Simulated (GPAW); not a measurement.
Input of a GPAW 26.7.0 run:

Contents of run.py:

```python
from ase import Atoms
from ase.dft.bandgap import bandgap
from ase.io import write
from ase.units import GPa
from gpaw import GPAW, PW, setup_paths

setup_paths.insert(0, '.')

atoms = Atoms(['Cs', 'H'],
              cell=[[0.0, 3.188, 3.188],
                    [3.188, 0.0, 3.188],
                    [3.188, 3.188, 0.0]],
              scaled_positions=[[0.002085, 0.009625, 0.002207],
                                [0.502404, 0.492443, 0.50701]],
              pbc=True)

calc = GPAW(mode=PW(600),
            xc='PBEsol',
            kpts={'size': (7, 7, 7), 'gamma': True},
            occupations={'name': 'fermi-dirac', 'width': 0.05},
            nbands=13,
            convergence={'density': 1e-05, 'energy': 1e-05},
            maxiter=150,
            txt='gpaw.txt')
atoms.calc = calc
energy = atoms.get_potential_energy()
forces = atoms.get_forces()
stress = atoms.get_stress()
calc.write('gs.gpw')
write('result.traj', atoms)
print(f'Energy: {energy:.6f} eV')
print('Forces (eV/A):')
print(forces.round(4))
print('Stress (GPa):', (stress / GPa).round(3))
print('Fermi level:', round(calc.get_fermi_level(), 4), 'eV')
print(f'Gap: {bandgap(calc)[0]:.4f} eV, direct: {bandgap(calc, direct=True)[0]:.4f} eV')
```

Potentials or basis: PAW data sets generated in the run's folder for this functional, pw.

Launch:

```console
$ gpaw-setup -f PBEsol Cs H
$ OMP_NUM_THREADS=1 python run.py
```

Task: What does it give for the pressure?

Result: -0.5 GPa.

Task: What does it give for the band gap on the k mesh?

Result: 2.40 eV, direct.

Forces in eV/Å, atoms in the order of the input:
```
Cs  -0.019  0.008 -0.026
H    0.019 -0.008  0.026
```

Caveat: spin-orbit coupling is left out, which moves the levels of the heavy elements; an odd mesh through Γ misses points on the zone boundary, where band edges often lie.

Timing: the PBEsol single point behind this (2 atoms in its input) took 70 s of wall time on one thread of AMD EPYC 7R43 (Zen 3). The host was shared with other jobs, which can slow a run.
